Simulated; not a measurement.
What a strained VO2 layer does to its nuclei

Cell: a COD entry, its atoms then relaxed with PBE in this cell.

```
V O
1.0
     9.39000    0.00000    0.00000
     0.00000    2.93000    0.00000
     0.00000    0.00000    4.89000
V O
4 8
Cartesian
  1.3061 0.7325 0.3754
  8.0839 2.1975 4.5146
  3.3889 2.1975 2.8204
  6.0011 0.7325 2.0696
  7.2327 0.7325 0.7042
  2.1573 2.1975 4.1858
  6.8523 2.1975 3.1492
  2.5377 0.7325 1.7408
  9.0989 0.7325 3.9058
  0.2911 2.1975 0.9842
  4.9861 2.1975 1.4608
  4.4039 0.7325 3.4292
```

Atom numbers follow the list; atoms alike are taken as one site, whose name carries the number of the first.

Method: Kohn–Sham DFT, PBE, plane waves and PAW, scalar-relativistic, collinear spin, 420 eV cutoff, Γ-centred 4×12×8 k-points, Fermi–Dirac smearing 0.05 eV. Start moments as typed (μB): 1 on each V, none on the rest.

The cell is stretched along z (the third Cartesian axis of the run's cell), x and y held, and the ions relax again each time.

| strain along z (%) | V: V along z (10²¹ V/m²) | O5: V along z (10²¹ V/m²) | O9: V along z (10²¹ V/m²) |
| --- | --- | --- | --- |
| -3 | 1.81 | -0.56 | -0.48 |
| -2 | 1.86 | -0.56 | -0.50 |
| -1 | 1.91 | -0.55 | -0.51 |
| 0 | 1.94 | -0.54 | -0.55 |
| +1 | 1.98 | -0.53 | -0.58 |
| +2 | 2.01 | -0.51 | -0.61 |
| +3 | ? | ? | ? |

Question: Estimate the row at +3 % from the others.

Answer: V: 2.04; O5: -0.49; O9: -0.64. Worked for V: a straight line through the other 6 rows has a slope of 0.039 × 10²¹ V/m² per per cent of strain and gives 2.06 at +3 %, against 2.04 from the run; over all rows the step per per cent runs from 0.055 at the compressed end to 0.028 at the stretched end. Worked for O5: a straight line through the other 6 rows has a slope of 0.010 × 10²¹ V/m² per per cent of strain and gives -0.51 at +3 %, against -0.49 from the run; the response is too small for these digits to tell its shape.

At this cell the principal stresses reach 7 GPa in size with PBE, which can matter for small gradients. The run finds no gap above 0.1 eV (a metal, or nearly one), so the gradients can move by 10 % or more with the k-mesh. Semilocal functionals can leave a metal where correlation in the d or f shell opens a gap in the real compound, and that would change the values at and beside V. All moments are parallel here, as the start or the cell imposes; many such compounds order antiparallel, where fields and spin densities carried over to other atoms largely cancel. The magnetic order is the one that the run reached from its start moments, not necessarily the measured one.

Run times: 7 timed runs behind this (inputs of 12 atoms) took 1.7 to 3.7 min of wall time each (median 2.3 min), on 4 threads of Arm Neoverse V1. Launch command: `dft run input.yaml --threads 4 --pin off --max-ram 8192MiB --backend cpu --events-out ev --progress --plain --runs-dir out`. The hosts were shared, and the program was a development build.
